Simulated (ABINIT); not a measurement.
# In2Se3 (P-1) in ABINIT: reference runs

How does In2Se3 come out in PBE? The cell is run as given and disturbed.

Everything below comes from runs of ABINIT 10.8.3 (patched build). Logs are shortened: lines on timing, memory, paths and dates and some standing lists are left out, and cuts for length are marked. The log counts tension as positive stress, the text compression.

## (1) The crystal as given

The typed cell holds 5 atoms: a = 3.975 Å, b = 3.976 Å, c = 9.864 Å, α = 89.81°, β = 89.90°, γ = 60.03°.

The cell comes from a database or a generator and needn't be the stable form of this composition.

## (2) Single point, PBE

Contents of run.abi:

```
# Pseudopotentials
pp_dirpath "./"
pseudos "In.GGA_PBE-JTH.xml, Se.GGA_PBE-JTH.xml"

# Structure
structure "poscar:POSCAR"
natom 5
chkprim 0
chksymtnons 0
tolsym 1.0e-6

# Plane-wave basis
ecut 598.650497 eV
pawecutdg 44.0

# k points
kptopt 1
ngkpt 8 8 3
nshiftk 1
shiftk 0.0 0.0 0.0

# Exchange and correlation
ixc 11

# Bands and occupations
nband 27
occopt 3
tsmear 0.00183747

# SCF cycle
nstep 100
tolvrs 1.0e-9

# Output
iomode 3
prtwf 0
prtden 0
prteig 0
prtebands 0
prtvol 2
```

Contents of POSCAR:

```
In2Se3
1.0
    3.9754087609      0.0000000000      0.0000000000
    1.9860987340      3.4440312671      0.0000000000
    0.0164400351      0.0283337680      9.8640783640
In Se
2 3
Direct
    0.6668480600      0.6658312300      0.1896293000  In
    0.3331519400      0.3341687700      0.8103707000  In
    0.6665612000      0.6688156900      0.6763452800  Se
    0.3334388000      0.3311843100      0.3236547200  Se
    0.0000000000      0.0000000000      0.0000000000  Se
```

Potentials or basis: JTH PAW PBE v2.0.

Run with:

```console
$ abinit run.abi > log 2>&1
```

run.abo:

```text
.Version 10.8.3 of ABINIT
 Symmetries : space group P-1 (#  2); Bravais aP (primitive triclinic)
================================================================================
 Values of the parameters that define the memory need of the present run
     intxc =       0    ionmov =       0      iscf =      17    lmnmax =      18
     lnmax =       6     mgfft =      80  mpssoang =       3    mqgrid =    5567
     natom =       5  nloc_mem =       2    nspden =       1   nspinor =       1
    nsppol =       1      nsym =       2    n1xccc =       1    ntypat =       2
    occopt =       3   xclevel =       2
       mpw =        4517          nfft =       81920          nkpt =          98
 PAW method is used; the additional fine FFT grid is defined by:
   mgfftf=       120    nfftf =    276480
================================================================================
================================================================================

--------------------------------------------------------------------------------
------------- Echo of variables that govern the present computation ------------
--------------------------------------------------------------------------------
 -outvars: echo values of preprocessed input variables --------
            acell      1.0000000000E+00  1.0000000000E+00  1.0000000000E+00 Bohr
              amu      1.14820000E+02  7.89600000E+01
          chkprim           0
      chksymtnons           0
             ecut      2.20000000E+01 Hartree
              ixc          11
         kptrlatt        8    0    0      0    8    0      0    0    3
          kptrlen      5.59215281E+01
            natom           5
            nband          27
            ngfft          32      32      80
          ngfftdg          48      48     120
             nkpt          98
            nstep         100
             nsym           2
           ntypat           2
           occopt           3
        pawecutdg      4.40000000E+01 Hartree
         pawxcdev           0
           prtden           0
        prtebands           0
           prteig           0
           prtvol           2
            prtwf           0
            rprim      7.5124337966E+00  0.0000000000E+00  0.0000000000E+00
                       3.7531826663E+00  6.5082758639E+00  0.0000000000E+00
                       3.1067163839E-02  5.3543061635E-02  1.8640406592E+01
          spgroup           2
           tolsym      1.00000000E-06
           tolvrs      1.00000000E-09
           tsmear      1.83747000E-03 Hartree
            typat      1  1  2  2  2
           useylm           1
           xangst      3.9765176952E+00  2.2985164873E+00  1.8705182753E+00
                       2.0014298348E+00  1.1738485478E+00  7.9935600887E+00
                       3.9893063695E+00  2.3225855585E+00  6.6715228430E+00
                       1.9886411605E+00  1.1497794766E+00  3.1925555210E+00
                       0.0000000000E+00  0.0000000000E+00  0.0000000000E+00
[... 1649 lines left out ...]
   0.01099    0.01684    0.01762    0.02746    0.03009    0.04684    0.13619    0.15833
   0.19319    0.22209    0.24918
      occupation numbers for kpt#  98
   2.00000    2.00000    2.00000    2.00000    2.00000    2.00000    2.00000    2.00000
   2.00000    2.00000    2.00000    2.00000    2.00000    2.00000    2.00000    2.00000
   2.00000    2.00000    2.00000    2.00000    2.00000    1.97614    0.00000    0.00000
   0.00000    0.00000    0.00000
 Total charge density [el/Bohr^3]
)     Maximum=    3.7491E+00  at reduced coord.    0.3333    0.3333    0.8083
)Next maximum=    3.7491E+00  at reduced coord.    0.6667    0.6667    0.1917
)     Minimum=   -1.6583E-02  at reduced coord.    0.0000    0.0000    0.0000
)Next minimum=   -1.6001E-02  at reduced coord.    0.3333    0.3333    0.3250
   Integrated=    4.4000E+01

--- !EnergyTerms
iteration_state     : {dtset: 1, }
comment             : Components of total free energy in Hartree
kinetic             :  3.82245070441373E+01
hartree             :  6.01332471272768E+01
xc                  : -3.40582865966819E+01
Ewald energy        : -9.23073337017198E+01
psp_core            :  6.99446283051158E+00
local_psp           : -1.56322826256571E+02
PAW spherical_terms :  3.24361687205604E+01
internal            : -1.44900060832486E+02
'-kT*entropy'       : -1.03316890914825E-04
total_energy        : -1.44900164149377E+02
total_energy_eV     : -3.94293433377476E+03
...

--- !EnergyTermsDC
iteration_state     : {dtset: 1, }
comment             : '"Double-counting" decomposition of free energy'
band_energy         : -1.22155208927901E+01
Ewald energy        : -9.23073337017198E+01
psp_core            :  6.99446283051158E+00
xc_dc               : -7.40097333961115E+01
PAW spherical_terms :  2.66380621844097E+01
internal            : -1.44900062975700E+02
'-kT*entropy'       : -1.03316890914825E-04
total_energy_dc     : -1.44900166292591E+02
total_energy_dc_eV  : -3.94293439209457E+03
...

--- !EnergyTermsWithPAWCore
iteration_state     : {dtset: 1, }
comment             : 'Components of total free energy, including PAW core contributions'
Total energy        : -1.90538076307728E+04
Total energy DC     : -1.90538076329160E+04
Total energy (eV)   : -5.18480518897578E+05
Total energy DC (eV): -5.18480518955898E+05
...

 Cartesian components of stress tensor (hartree/bohr^3)
  sigma(1 1)= -6.35898379E-05  sigma(3 2)=  2.47259652E-07
  sigma(2 2)= -6.35576861E-05  sigma(3 1)=  1.71850945E-07
  sigma(3 3)= -5.71554856E-05  sigma(2 1)= -2.11748803E-07

-Cartesian components of stress tensor (GPa)         [Pressure=  1.8075E+00 GPa]
- sigma(1 1)= -1.87087762E+00  sigma(3 2)=  7.27463011E-03
- sigma(2 2)= -1.86993169E+00  sigma(3 1)=  5.05602935E-03
- sigma(3 3)= -1.68157244E+00  sigma(2 1)= -6.22986487E-03

== END DATASET(S) ==============================================================
================================================================================

 -outvars: echo values of variables after computation  --------
            acell      1.0000000000E+00  1.0000000000E+00  1.0000000000E+00 Bohr
           etotal     -1.4490016629E+02
            fcart     -3.9122145246E-05 -1.4674550839E-05 -3.0997945515E-03
                       3.9122145246E-05  1.4674550839E-05  3.0997945515E-03
                      -3.9022848849E-05 -3.7066111513E-05 -4.7374789235E-03
                       3.9022848849E-05  3.7066111513E-05  4.7374789235E-03
                      -0.0000000000E+00 -0.0000000000E+00 -0.0000000000E+00
            rprim      7.5124337966E+00  0.0000000000E+00  0.0000000000E+00
                       3.7531826663E+00  6.5082758639E+00  0.0000000000E+00
                       3.1067163839E-02  5.3543061635E-02  1.8640406592E+01
           strten     -6.3589837924E-05 -6.3557686143E-05 -5.7155485572E-05
                       2.4725965169E-07  1.7185094463E-07 -2.1174880290E-07
           xangst      3.9765176952E+00  2.2985164873E+00  1.8705182753E+00
                       2.0014298348E+00  1.1738485478E+00  7.9935600887E+00
                       3.9893063695E+00  2.3225855585E+00  6.6715228430E+00
                       1.9886411605E+00  1.1497794766E+00  3.1925555210E+00
                       0.0000000000E+00  0.0000000000E+00  0.0000000000E+00
             xred      6.6684806000E-01  6.6583123000E-01  1.8962930000E-01
                       3.3315194000E-01  3.3416877000E-01  8.1037070000E-01
                       6.6656120000E-01  6.6881569000E-01  6.7634528000E-01
                       3.3343880000E-01  3.3118431000E-01  3.2365472000E-01
                       0.0000000000E+00  0.0000000000E+00  0.0000000000E+00
 Calculation completed.
```

It took 12 min on 1 thread of Intel Xeon at 2.70GHz, shared host; peak memory 0.47 GiB.

What came out:

| Item | Value |
| --- | --- |
| Free energy | -3942.9344 eV |
| Pressure | 1.8 GPa |
| Largest force | 0.244 eV/Å |
| Band gap on the k mesh | 0.22 eV, indirect (least direct gap 0.56 eV) |
| Valence electrons inside the program's atomic spheres | In 11.08; Se 3.95, 3.93 |

Forces on the atoms (eV/Å):
```
In  -0.002 -0.001 -0.159
In   0.002  0.001  0.159
Se  -0.002 -0.002 -0.244
Se   0.002  0.002  0.244
Se   0.000  0.000  0.000
```

Caveat: spin-orbit coupling is left out, which moves the levels of the heavy elements; an odd mesh through Γ misses points on the zone boundary, where band edges often lie.

## (3) Single point, PBE (atoms moved at random, drawn with an rms of 0.05 Å)

Contents of run.abi:

```
pp_dirpath "./"
pseudos "In.GGA_PBE-JTH.xml, Se.GGA_PBE-JTH.xml"

acell 7.5124337915 7.5129245151 18.6405093677
rprim
     1.0000000000     0.0000000000     0.0000000000
     0.4995634731     0.8662772861     0.0000000000
     0.0016666478     0.0028724034     0.9999944858
ntypat 2
znucl 49 34
natom 5
typat 1 1 2 2 2
xred
     0.6746520000     0.6532510000     0.1931190000
     0.3361000000     0.3326360000     0.8156420000
     0.6794170000     0.6715110000     0.6747720000
     0.3306790000     0.3328370000     0.3225180000
     0.0135030000    -0.0157690000     0.0016580000
chkprim 0
chksymtnons 0
tolsym 1.0e-6

ecut 598.650497 eV
pawecutdg 44.0

kptopt 1
ngkpt 8 8 3
nshiftk 1
shiftk 0.0 0.0 0.0

ixc 11

nband 27
occopt 3
tsmear 0.05 eV

nstep 100
tolvrs 1.0e-9

iomode 3
prtwf 0
prtden 0
prteig 0
prtebands 0
enunit 1
```

Potentials or basis: JTH PAW PBE v2.0.

Run with:

```console
$ abinit run.abi > log 2>&1
```

run.abo:

```text
.Version 10.8.3 of ABINIT
 Symmetries : space group P1 (#  1); Bravais aP (primitive triclinic)
================================================================================
 Values of the parameters that define the memory need of the present run
     intxc =       0    ionmov =       0      iscf =      17    lmnmax =      18
     lnmax =       6     mgfft =      80  mpssoang =       3    mqgrid =    5567
     natom =       5  nloc_mem =       2    nspden =       1   nspinor =       1
    nsppol =       1      nsym =       1    n1xccc =       1    ntypat =       2
    occopt =       3   xclevel =       2
       mpw =        4517          nfft =       81920          nkpt =          98
 PAW method is used; the additional fine FFT grid is defined by:
   mgfftf=       120    nfftf =    276480
================================================================================
================================================================================

--------------------------------------------------------------------------------
------------- Echo of variables that govern the present computation ------------
--------------------------------------------------------------------------------
 -outvars: echo values of preprocessed input variables --------
            acell      7.5124337915E+00  7.5129245151E+00  1.8640509368E+01 Bohr
              amu      1.14820000E+02  7.89600000E+01
          chkprim           0
      chksymtnons           0
             ecut      2.20000000E+01 Hartree
           enunit           1
                       outvar_i_n : Printing only first  50 k-points.
              ixc          11
                       outvar_i_n : Printing only first  50 k-points.
         kptrlatt        8    0    0      0    8    0      0    0    3
          kptrlen      5.59215281E+01
            natom           5
            nband          27
            ngfft          32      32      80
          ngfftdg          48      48     120
             nkpt          98
            nstep         100
             nsym           1
           ntypat           2
                       prtocc : prtvol=0, do not print more k-points.
           occopt           3
        pawecutdg      4.40000000E+01 Hartree
         pawxcdev           0
           prtden           0
        prtebands           0
           prteig           0
            prtwf           0
[... 209 lines left out ...]
--- !EnergyTerms
iteration_state     : {dtset: 1, }
comment             : Components of total free energy in Hartree
kinetic             :  3.82228005844648E+01
hartree             :  6.02691335754688E+01
xc                  : -3.40577288639583E+01
Ewald energy        : -9.21649764885803E+01
psp_core            :  6.99446284447516E+00
local_psp           : -1.56599531814954E+02
PAW spherical_terms :  3.24368468432488E+01
internal            : -1.44898993319835E+02
'-kT*entropy'       : -1.31870899068188E-04
total_energy        : -1.44899125190734E+02
total_energy_eV     : -3.94290606226983E+03
...

--- !EnergyTermsDC
iteration_state     : {dtset: 1, }
comment             : '"Double-counting" decomposition of free energy'
band_energy         : -1.22198585046866E+01
Ewald energy        : -9.21649764885803E+01
psp_core            :  6.99446284447516E+00
xc_dc               : -7.41459007144488E+01
PAW spherical_terms :  2.66372797112834E+01
internal            : -1.44898993151957E+02
'-kT*entropy'       : -1.31870899068188E-04
total_energy_dc     : -1.44899125022856E+02
total_energy_dc_eV  : -3.94290605770163E+03
...

--- !EnergyTermsWithPAWCore
iteration_state     : {dtset: 1, }
comment             : 'Components of total free energy, including PAW core contributions'
Total energy        : -1.90538065918141E+04
Total energy DC     : -1.90538065916463E+04
Total energy (eV)   : -5.18480490626073E+05
Total energy DC (eV): -5.18480490621505E+05
...

 Cartesian components of stress tensor (hartree/bohr^3)
  sigma(1 1)= -6.96804599E-05  sigma(3 2)=  8.28625957E-06
  sigma(2 2)= -5.50090425E-05  sigma(3 1)= -1.61746924E-05
  sigma(3 3)= -5.63291721E-05  sigma(2 1)=  6.84108085E-06

-Cartesian components of stress tensor (GPa)         [Pressure=  1.7753E+00 GPa]
- sigma(1 1)= -2.05006991E+00  sigma(3 2)=  2.43790173E-01
- sigma(2 2)= -1.61842191E+00  sigma(3 1)= -4.75875879E-01
- sigma(3 3)= -1.65726146E+00  sigma(2 1)=  2.01271548E-01

== END DATASET(S) ==============================================================
================================================================================

 -outvars: echo values of variables after computation  --------
            acell      7.5124337915E+00  7.5129245151E+00  1.8640509368E+01 Bohr
           etotal     -1.4489912502E+02
            fcart     -1.7908985760E-03  5.4449567143E-03 -8.2757181456E-03
                       3.2237519568E-03  1.0073639257E-03 -5.5701220686E-03
                      -3.6749874610E-03 -8.6419819811E-04  2.6315180731E-03
                       1.7071573990E-03 -4.8073539783E-03  1.0558650655E-02
                       5.3497668124E-04 -7.8076846361E-04  6.5567148616E-04
            rprim      1.0000000000E+00  0.0000000000E+00  0.0000000000E+00
                       4.9956347310E-01  8.6627728610E-01  0.0000000000E+00
                       1.6666478000E-03  2.8724034000E-03  9.9999448580E-01
           strten     -6.9680459921E-05 -5.5009042517E-05 -5.6329172142E-05
                       8.2862595662E-06 -1.6174692359E-05  6.8410808512E-06
           xangst      3.9826133359E+00  2.2552886568E+00  1.9049409483E+00
                       2.0101920048E+00  1.1687189954E+00  8.0455565997E+00
                       4.0457407138E+00  2.3318237123E+00  6.6560038815E+00
                       1.9809335439E+00  1.1554391844E+00  3.1813428237E+00
                       2.2388411123E-02 -5.4261951627E-02  1.6354641917E-02
             xred      6.7465200000E-01  6.5325100000E-01  1.9311900000E-01
                       3.3610000000E-01  3.3263600000E-01  8.1564200000E-01
                       6.7941700000E-01  6.7151100000E-01  6.7477200000E-01
                       3.3067900000E-01  3.3283700000E-01  3.2251800000E-01
                       1.3503000000E-02 -1.5769000000E-02  1.6580000000E-03
 Calculation completed.
```

Run time: 11 min. Hardware: 1 thread of Intel Xeon at 2.70GHz, shared host; peak memory 0.47 GiB.

What came out:

| Property | Result |
| --- | --- |
| Free energy | -3942.9061 eV |
| Pressure | 1.8 GPa |
| Largest force | 0.603 eV/Å |
| Band gap on the k mesh | 0.16 eV, indirect (least direct gap 0.52 eV) |
| Valence electrons inside the program's atomic spheres | In 11.09, 11.07; Se 3.93, 3.96 |

Forces on the atoms (eV/Å):
```
In  -0.092  0.280 -0.426
In   0.166  0.052 -0.286
Se  -0.189 -0.044  0.135
Se   0.088 -0.247  0.543
Se   0.028 -0.040  0.034
```

Levels at points of the mesh, in eV from the valence-band top:
| k point | band 19 | band 20 | band 21 | band 22 | band 23 | band 24 | band 25 | band 26 |
| --- | --- | --- | --- | --- | --- | --- | --- | --- |
| (0.00, 0.00, 0.00) | -0.40 | -0.19 | -0.08 | 0.00 | 0.98 | 2.88 | 3.27 | 5.01 |
| (0.50, 0.00, 0.00) | -1.68 | -1.24 | -0.61 | -0.36 | 0.16 | 2.92 | 4.04 | 5.23 |
| (0.00, 0.50, 0.00) | -1.72 | -1.27 | -0.63 | -0.36 | 0.18 | 2.87 | 4.00 | 5.30 |
| (0.50, 0.50, 0.00) | -1.70 | -1.28 | -0.68 | -0.38 | 0.21 | 2.86 | 4.01 | 5.28 |

Caveat: spin-orbit coupling is left out, which moves the levels of the heavy elements; an odd mesh through Γ misses points on the zone boundary, where band edges often lie.
